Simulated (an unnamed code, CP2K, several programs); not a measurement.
Energy against volume for PNO (Cc) from a database of computed structures, at fixed shape and fractional coordinates, computed by several methods (PBE and r2SCAN, where shown, with plane waves in the unnamed code); the cell shown is that of r2SCAN. With free coordinates or axes held, a curve is too stiff, and on another method's shape its minimum isn't the method's own volume. Space group Cc (No. 9), monoclinic; conventional cell a = 6.554 Å, b = 6.571 Å, c = 4.619 Å, β = 130.8°, 12.55 Å³ an atom. P is surrounded by 2 N at 1.56 Å and 2 O at 1.60 Å; N is surrounded by 2 P at 1.56 Å; O is surrounded by 2 P at 1.60 Å. No spin polarisation and no zero-point or thermal motion. Energies count from each curve's lowest point; fits are third-order Birch-Murnaghan.

```
P N O
1.0
     3.27716   -3.28561    0.00406
     3.27716    3.28561    0.00406
    -3.02348    0.00000    3.49224
P N O
2 2 2
Direct
  0.73049 0.01035 0.00032
  0.01035 0.73049 0.50032
  0.74218 0.38262 0.25166
  0.38262 0.74218 0.75166
  0.88135 0.00302 0.74803
  0.00302 0.88135 0.24803
```

r2SCAN, on the shape of its own relaxed cell:
```csv
V (Å³/atom),E (meV/atom)
11.795,33.16
12.171,7.87
12.548,0.00
12.924,6.96
13.300,26.50
```
V₀ = 12.55 Å³ an atom and B₀ = 210 GPa.

**Question.** PBE/DZVP (CP2K), on the shape of the cell shown, gives
```tsv
V (Å³/atom)	E (meV/atom)
11.042	216.24
11.795	69.63
12.548	4.83
13.300	0.00
14.053	38.51
```
What equilibrium volume and bulk modulus follow?

**Answer.** V₀ = 12.99 Å³ an atom and B₀ = 181 GPa.

PBE, on the shape of its own relaxed cell:
```csv
V (Å³/atom),E (meV/atom)
12.288,30.54
12.680,7.22
13.072,0.00
13.464,6.44
13.856,24.39
```
V₀ = 13.07 Å³ an atom and B₀ = 185 GPa.

PBE/SZV (CP2K), on the shape of the cell shown:
```tsv
V (Å³/atom)	E (meV/atom)
11.042	1055.74
11.795	666.19
12.548	375.68
13.300	159.84
14.053	0.00
```
The lowest point is an end point, so the minimum isn't bracketed.

light PBE (260 eV, its own mesh), on the shape of the cell shown:
```csv
V (Å³/atom),E (meV/atom)
11.544,157.37
12.046,84.99
12.548,11.87
13.050,0.00
13.551,3.57
14.053,30.00
```
The points scatter about a smooth fit, as a low cutoff and a light mesh can make them, so no fit is quoted.

Wall-clock times with 6 atoms in the input, where recorded: PBE single point in the unnamed code (11 runs), 0.49 to 5.5 s each; r2SCAN single point in the unnamed code (5 runs), 11 to 12 s each. They ran on 2 threads of Arm Neoverse V2. Each time covers all that its run computed. The hosts were shared, so the times are rough. The unnamed code was a development build.
